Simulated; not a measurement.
MgZnO2:

```xyz
4
Lattice="1.5218 0.8786 4.9465 -1.5218 0.8786 4.9465 0.0000 -1.7572 4.9465" Properties=species:S:1:pos:R:3 pbc="T T T"
Zn    0.0000    0.0000    7.4197
Mg    0.0000    0.0000    0.0000
O     0.0000    0.0000   11.0863
O     0.0000    0.0000    3.7531
```

The cell comes from a database or a generator and needn't be the stable form of this composition.

Base run:

```yaml
Program: an electronic-structure code
Functional: LDA
Potentials_or_basis: all-electron LAPW, scalar-relativistic
Cutoff: 320 eV (chosen from the basis error)
Basis_error_allowed: 0.002 eV/atom
k_mesh: 10 × 10 × 10
Occupations: fermi-dirac, width 0.05 eV
Spin: no spin polarisation
```

Its results: band gap on the k mesh 2.35 eV, indirect (least direct gap 2.67 eV); pressure -12.6 GPa; largest force 0.290 eV/Å.

Question: The run is repeated on the same cell with these changes: functional from LDA to PBE. What comes out?

Answer: Band gap on the k mesh 2.40 eV, indirect (least direct gap 2.72 eV); pressure -0.6 GPa; largest force 0.090 eV/Å.

PBE binds less tightly than LDA, so the same cell stands under more pressure.

A k mesh can miss the band edges.

Wall-clock times with 4 atoms in the input: LDA band structure, 38 s; PBE band structure, 41 s. They ran on 2 threads of AMD EPYC 7R43 (Zen 3). Each time covers all that its run computed. The hosts were shared, and the program was a development build.
